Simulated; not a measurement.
A run of the program:

Contents of input.yaml:

```yaml
crystal:
  lattice:
    - [3.0574483753, 0.0, 0.0]
    - [-1.5287241877, 2.6478279638, 0.0]
    - [0.0, 0.0, 13.68598019]
  atoms:
    - { symbol: Ti, position: [0.3333333333, 0.6666666667, 0.41598689] }
    - { symbol: Ti, position: [0.6666666667, 0.3333333333, 0.91598689] }
    - { symbol: Ti, position: [0.6666666667, 0.3333333333, 0.58401311] }
    - { symbol: Ti, position: [0.3333333333, 0.6666666667, 0.08401311] }
    - { symbol: Al, position: [0.6666666667, 0.3333333333, 0.25] }
    - { symbol: Al, position: [0.3333333333, 0.6666666667, 0.75] }
    - { symbol: C, position: [0.0, 0.0, 0.5] }
    - { symbol: C, position: [0.0, 0.0, 0.0] }
hamiltonian:
  xc: revpbe
  pseudopotentials: { kind: paw }
kpoints:
  mp_grid: { grid: [10, 10, 2] }
scf:
  occupations: { method: fermi_dirac, width: 0.05 }
output:
  forces: true
  stress: true
  eigenvalues: true
relax:
  f_tol: 0.01
  max_steps: 40
  cell: { stress_tol: 0.05 }
```

Potentials or basis: built-in PAW.

Run with:

```bash
$ dft run input.yaml --threads 4 --pin off --max-ram 11264MiB --backend cpu --events-out ev --progress --plain --runs-dir out
```

Hardware: 4 threads of Arm Neoverse V2, on a shared host.

How long does it take, and how much memory?

Run time: 11 s on 4 threads of Arm Neoverse V2, with other jobs on the host, peak memory 0.52 GiB. Counts: scf iterations 36, plane waves 2207, k points 28, bands 39, ion steps 6.
